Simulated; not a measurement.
**TiAu under changes of volume**

One of the cells (17.588 Å³/atom); the others are scaled copies at fixed shape and fractional positions:

```xyz
2
Lattice="2.9865 0.0000 0.0000 -1.4932 2.5864 0.0000 0.0000 0.0000 4.5540" Properties=species:S:1:pos:R:3 pbc="T T T"
Au    0.0000    1.7242    2.2770
Ti    0.0000    0.0000    0.0000
```

Measurements of this composition are mostly on another form, of space group No. 51.

* Program: an electronic-structure code
* Functional: r2SCAN
* Potentials or basis: all-electron LAPW, scalar-relativistic
* Cutoff: 238 eV (chosen from the basis error)
* Basis error allowed: 0.001 eV/atom
* k mesh: 10 × 10 × 6
* Occupations: fermi-dirac, width 0.05 eV
* Spin: no spin polarisation

| volume (Å³/atom) | energy over the lowest point (meV/atom) | pressure (GPa) |
| --- | --- | --- |
| 16.533 | ? | ? |
| 16.884 | 0.91 | 2.0 |
| 17.236 | 0.00 | -0.9 |
| 17.588 | 5.11 | -3.5 |
| 17.940 | 15.60 | -5.9 |
| 18.291 | 30.84 | -7.9 |
| 18.643 | 50.34 | -9.7 |

Problem. What does the run at 16.533 Å³/atom give?

Solution. Energy over the lowest point 8.66 meV/atom; pressure 5.3 GPa.

Worked out: A Birch-Murnaghan fit of order 3 (a polynomial in V^(-2/3)) to the other rows has its minimum at 17.11 Å³/atom with B0 = V·E''(V) = 139 GPa and B' = 4.7 at fixed shape and positions, which overstates the stiffness. It gives 8.59 meV/atom at 16.533 Å³/atom, against the run's 8.66, and -dE/dV = 5.2 GPa, against 5.3.

Energies are extrapolated to zero smearing.

Run times: 7 timed runs behind this (r2SCAN single point; inputs of 2 atoms) took 38 to 43 s of wall time each (median 38 s), on one thread of Arm Neoverse V2. Launch command: `dft run input.yaml --threads 1 --pin off --max-ram 3072MiB --backend cpu --events-out ev --progress --plain --runs-dir out`. The hosts were shared with other jobs. The program was a development build.
